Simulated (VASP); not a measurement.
Wanted: the native input for a VASP 6.6.1 run.

```
Task                   : single point
Functional             : PBE
Potentials or basis    : VASP PAW PBE potentials, release 64 (Se, Ge_d)
Cutoff                 : 520 eV
k mesh                 : 3 × 7 × 6
Occupations            : gaussian, width 0.012 eV
Spin                   : no spin polarisation
Further INCAR settings : ALGO = Fast; EDIFF = 1e-06
```

The structure of GeSe lies in POSCAR:

```
GeSe
1.0
   10.7900000000      0.0000000000      0.0000000000
    0.0000000000      3.8200000000      0.0000000000
    0.0000000000      0.0000000000      4.3800000000
Se Ge
4 4
Direct
    0.1480000000      0.2500000000      0.5030000000
    0.6480000000      0.2500000000      0.9970000000
    0.3520000000      0.7500000000      0.0030000000
    0.8520000000      0.7500000000      0.4970000000
    0.8790000000      0.2500000000      0.1060000000
    0.3790000000      0.2500000000      0.3940000000
    0.6210000000      0.7500000000      0.6060000000
    0.1210000000      0.7500000000      0.8940000000
```

The input as run:

INCAR

```
PREC = Accurate
ENCUT = 520
EDIFF = 1E-6
ISMEAR = 0
SIGMA = 0.012
LREAL = F
LASPH = T
NELM = 60
ALGO = Fast
ISIF = 2
LWAVE = F
LCHARG = T
GGA = PE
LELF = T
LVHAR = T
```

KPOINTS

```
Automatic mesh
0
Gamma
  3 7 6
```

Potentials or basis: VASP PAW PBE potentials, release 64 (Se, Ge_d).

Command:

```sh
$ cat potpaw_PBE.64/Se/POTCAR potpaw_PBE.64/Ge_d/POTCAR > POTCAR
$ mpirun -np 1 vasp_std > vasp.out
```

It gave:

```json
{
  "Pressure": "3.3 GPa",
  "Largest force": "0.264 eV/Å",
  "Band gap on the k mesh": "0.63 eV, indirect (least direct gap 0.73 eV)"
}
```

Caveat: an odd mesh through Γ misses points on the zone boundary, where band edges often lie.

It took 2.6 min on 1 thread of Intel(R) Xeon(R) 6975P-C (Granite Rapids), on a shared host, peak memory 0.38 GiB.
